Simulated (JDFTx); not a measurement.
Input of a JDFTx 1.7.0 (patched build) run:

File AlP.in:

```
lattice \
    0.0000000000     5.1504485527     5.1504485527 \
    5.1504485527     0.0000000000     5.1504485527 \
    5.1504485527     5.1504485527     0.0000000000
coords-type Lattice
ion P      0.7675500000     0.7486220000     0.7309210000 1
ion Al     0.0038790000    -0.0087620000    -0.0015100000 1

ion-species pseudo/P.upf
ion-species pseudo/Al.upf
elec-cutoff 22
elec-ex-corr gga-PBE
kpoint-folding 8 8 8
elec-smearing Fermi 0.0018374661
elec-n-bands 9
electronic-SCF nIterations 100 energyDiffThreshold 1e-08
electronic-minimize nIterations 30 energyDiffThreshold 1e-7
converge-empty-states yes
forces-output-coords Cartesian

dump-name run.$VAR
dump End Ecomponents EigStats BandEigs Kpoints Forces Stress ElecDensity Dtot KEdensity
```

Potentials or basis: PseudoDojo-SR-PBE-0.5-standard.

Run with:

```console
$ jdftx -c 1 -i AlP.in -o AlP.out
```

**Question.** Predict the largest force.

**Answer.** 0.704 eV/Å.

**Question.** Predict the Loewdin charges.

**Answer.** P -0.33; Al +0.39 e.

**Question.** What does it give for the pressure?

**Answer.** 2.8 GPa.

**Question.** Estimate the band gap on the k mesh.

**Answer.** 1.39 eV, indirect (least direct gap 3.16 eV).

Stress tensor (GPa, compression positive):
```
 2.86  2.08 -0.52
 2.08  2.90 -1.05
-0.52 -1.05  2.71
```

Caveat: forces may be off by hundredths of an eV/Å; the empty levels aren't tightly converged. A k mesh can miss the band edges.

The PBE single point behind this (2 atoms in its input) took 3.3 min on one thread of Intel Xeon Platinum 8488C (Sapphire Rapids). The host was shared with other jobs.
